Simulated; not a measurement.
## TlSbTe2 (R-3m) from LDA to hybrids

All numbers come from an electronic-structure code. Non-magnetic throughout; all numbers are computed.

A 4-atom cell of TlSbTe2 (R-3m) from a materials database, relaxed with r2SCAN+rVV10. The symmetry is R-3m (No. 166, trigonal); conventional cell a = 4.441 Å, c = 23.344 Å, 33.23 Å³ an atom. Tl has 6 Te at 3.36 Å; Sb has 6 Te at 3.09 Å; Te has 3 Sb at 3.09 Å and 3 Tl at 3.36 Å.

```cif
data_structure
_symmetry_space_group_name_H-M 'P 1'
_symmetry_Int_Tables_number 1
_cell_length_a 8.1929
_cell_length_b 8.1929
_cell_length_c 8.1929
_cell_angle_alpha 31.453
_cell_angle_beta 31.453
_cell_angle_gamma 31.453
_cell_volume 132.92
loop_
_atom_site_label
_atom_site_type_symbol
_atom_site_fract_x
_atom_site_fract_y
_atom_site_fract_z
_atom_site_occupancy
Tl1 Tl 0.00000 0.00000 0.00000 1
Sb1 Sb 0.50000 0.50000 0.50000 1
Te1 Te 0.24032 0.24032 0.24032 1
Te2 Te 0.75968 0.75968 0.75968 1
```

On this one geometry the levels give:
```tsv
level	k mesh	gap (eV)	kind	edges	least direct gap (eV)
LDA	6×6×6	0.02	direct	Γ	0.02
PBE	6×6×6	0.06	direct	Γ	0.06
PBE+SOC	6×6×6	0.14	indirect	Γ → F	0.19
r2SCAN	6×6×6	0.21	direct	Γ	0.21
HSE06	4×4×4	0.30	direct	Γ	0.30
HSE06+SOC	4×4×4	0.04	direct	Γ	0.04
```
All runs use a smearing of 0.02 eV.
Wave cutoffs: 420 eV, 500 eV (r2SCAN).

With HSE06 the gap is 0.30 eV and direct, at Γ. Spin-orbit coupling changes the PBE gap by +0.07 eV, to 0.14 eV, and turns it indirect. Spin-orbit coupling changes the HSE06 gap by -0.26 eV, to 0.04 eV. With so small a gap spin-orbit coupling can invert the bands, which the size of the gap doesn't show: the edges may have crossed and parted again.

r2SCAN covers 63 % of the step from PBE to HSE06. Spin-orbit coupling changes the least gap by -0.26 eV, while at T the distance between the top filled and the lowest empty level goes from 2.24 to 1.58 eV: it reshapes the band edges, and can invert them, so it can't be left out. The levels disagree on the kind of gap: direct with LDA, PBE, r2SCAN, HSE06, HSE06+SOC; indirect with PBE+SOC.

Only the levels marked +SOC include spin-orbit coupling.

Gaps or overlaps of about a tenth of an eV are at the limit of these meshes: between the points read a gap can be smaller or closed.

Run times: 8 timed runs behind this (inputs of 4 atoms) took 5.2 s to 2.6 min of wall time each (median 16 s), on 2 threads of AMD EPYC 7R13 (Zen 3), plus one NVIDIA H100 GPU for 3 of the runs. For example: LDA single point, 5.2 s on 2 threads; PBE band structure, 5.3 s on 2 threads; r2SCAN single point, 8.4 s on 2 threads; r2SCAN+rVV10 relaxation, 58 s on 2 threads; HSE06 single point, 67 s on one NVIDIA H100 GPU, with 2 threads. Each time covers all that its run computed. The hosts were shared, and the program was a development build.
